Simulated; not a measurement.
Crystal: NbRu.

```
Ru Nb
1.0
     3.00000    0.00000    0.00000
     0.00000    3.00000    0.00000
     0.00000    0.00000    3.38000
Ru Nb
1 1
Direct
  0.50000 0.50000 0.50000
  0.00000 0.00000 0.00000
```

| Quantity | Value |
| --- | --- |
| Program | unnamed code |
| Task | relaxation of cell and atoms |
| Functional | PBE |
| Potentials or basis | built-in PAW |
| Cutoff | 420 eV (not typed: the program's choice for these potentials) |
| k mesh | 9 × 9 × 8 |
| Occupations | fermi-dirac, width 0.05 eV |
| Spin | no spin polarisation |

At the start: volume 15.21 Å³/atom.

Problem. How do energy, volume and symmetry change on relaxing?

Solution. It ends after 5 steps and the volume is 15.99 Å³/atom (+5.1 %); space group P4/mmm (No. 123, to 0.05 Å).

Step by step:
```
step  energy change (eV)  largest force (eV/Å)  volume (Å³)
   1              0.0000                0.0000        30.42
   2             -0.0619                0.0000        32.17
   3             -0.0627                0.0000        31.99
   4             -0.0628                0.0000        31.98
   5             -0.0632                0.0000        31.98
```

Final structure:
```xyz
2
Lattice="3.0677 0.0000 0.0000 0.0000 3.0677 0.0000 0.0000 0.0000 3.3980" Properties=species:S:1:pos:R:3 pbc="T T T"
Ru    1.5338    1.5338    1.6990
Nb    0.0000    0.0000    0.0000
```

Caveat: the plane-wave basis is chosen anew once the cell has moved, so the energies of steps on either side of that aren't comparable.

Timing: the PBE cell relaxation behind this (2 atoms in its input) took 10 s of wall time on 2 threads of Arm Neoverse V1, with a peak memory of 0.34 GiB. Command: `dft run input.yaml --threads 2 --pin off --max-ram 5632MiB --backend cpu --events-out ev --progress --plain --runs-dir out`. The host was shared, and the program was a development build.
